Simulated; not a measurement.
Au: the effect of functional

The system is Au.

```
Au
1.0
     2.88054    0.00000    0.00000
    -1.44027    2.49462    0.00000
     0.00000    0.00000    4.84725
Au
2
Cartesian
  1.4403 0.8315 1.2118
  0.0000 1.6631 3.6354
```

This isn't the form of Au at room conditions, which is fcc.

The cell isn't the ideal one: volume scaled by 0.98.

Alike in all runs:

| Property | Result |
| --- | --- |
| Program | unnamed code |
| Task | single point |
| Potentials or basis | all-electron LAPW, scalar-relativistic |
| Cutoff | 249 eV (chosen from the basis error) |
| Basis error allowed | 0.001 eV/atom |
| k mesh | 11 × 11 × 6 |
| Occupations | fermi-dirac, width 0.05 eV |
| Spin | no spin polarisation |

**Question.** One run gave: pressure 1.4 GPa. Which functional did it use?
A. r2SCAN
B. LDA
C. PBEsol

**Answer.** A.

| functional | pressure (GPa) |
| --- | --- |
| LDA | -8.1 |
| PBEsol | -3.6 |
| r2SCAN | 1.4 |

Wall time of the runs with 2 atoms in the input: PBEsol single point, 27 s; LDA single point, 30 s; r2SCAN single point, 35 s. They ran on one thread of Intel Xeon at 2.7 GHz. The times give a sense of scale, and aren't a controlled comparison. The hosts were shared, and the program was a development build.
